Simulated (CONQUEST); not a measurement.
Crystal: As.

```
CELL_PARAMETERS angstrom
3.76159 0.00000 0.00000
0.00000 6.51527 0.00000
0.00000 0.00000 10.54219
ATOMIC_POSITIONS crystal
As 0.00000 0.00000 0.77400
As 0.00000 0.33333 0.44067
As 0.00000 0.66667 0.10733
As 0.50000 0.16667 0.10733
As 0.50000 0.50000 0.77400
As 0.50000 0.83333 0.44067
As 0.00000 0.00000 0.22600
As 0.00000 0.33333 0.89267
As 0.00000 0.66667 0.55933
As 0.50000 0.16667 0.55933
As 0.50000 0.50000 0.22600
As 0.50000 0.83333 0.89267
```

| Quantity | Value |
| --- | --- |
| Program | CONQUEST 1.3 |
| Task | single point |
| Functional | PBE |
| Potentials or basis | PseudoDojo NC PBE, DZP, grid cutoff 120 Ha |
| k mesh | 7 × 4 × 3 |
| Occupations | fermi-dirac, width 0.05 eV |
| Spin | no spin polarisation |

On this cell: pressure 5.4 GPa; largest force 0.755 eV/Å; band gap on the k mesh 0.08 eV.

The same run follows on a disturbed copy (atoms moved at random, drawn with an rms of 0.05 Å):

```xyz
12
Lattice="3.7616 0.0000 0.0000 0.0000 6.5153 0.0000 0.0000 0.0000 10.5422" Properties=species:S:1:pos:R:3 pbc="T T T"
As    1.8656    1.0490    1.1618
As    1.8656    3.2208    8.1899
As    1.8656    5.3926    4.6759
As    3.7464    2.1349    4.6759
As    3.7464    4.3067    1.1618
As    3.7464    6.4784    8.1899
As    0.0139    0.0081    2.3925
As    0.0139    2.1798    9.4207
As    0.0139    4.3516    5.9066
As    1.8947    1.0939    5.9066
As    1.8947    3.2657    2.3925
As    1.8947    5.4374    9.4207
```

What changes?

The energy moves by +12.2 meV/atom; pressure 6.1 GPa; largest force 1.028 eV/Å; band gap on the k mesh none (metal or under the smearing width).

Forces on the atoms (eV/Å):
```
As   0.228  0.198 -0.927
As   0.231  0.244 -0.870
As   0.230  0.226 -0.967
As   0.230  0.226 -0.967
As   0.228  0.198 -0.927
As   0.231  0.244 -0.870
As  -0.229 -0.238  0.974
As  -0.227 -0.242  0.875
As  -0.224 -0.196  0.913
As  -0.224 -0.196  0.913
As  -0.229 -0.238  0.974
As  -0.227 -0.242  0.875
```

Stress tensor (GPa, compression positive):
```
 7.32  0.45 -0.81
 0.45  6.41 -1.06
-0.81 -1.06  4.58
```

Caveats: the box holds several primitive cells, so bands are folded and the points are those of the box's own zone; the basis of atomic orbitals isn't converged, which shifts pressures, moduli and gaps; an odd mesh through Γ misses points on the zone boundary, where band edges often lie (some runs).

Of two timed runs behind this (PBE single point), the shorter took 1.8 min of wall time and the longer 1.9 min, on one thread of Intel Xeon Platinum 8488C (Sapphire Rapids). Launch command: `Conquest`. The hosts were shared with other jobs.
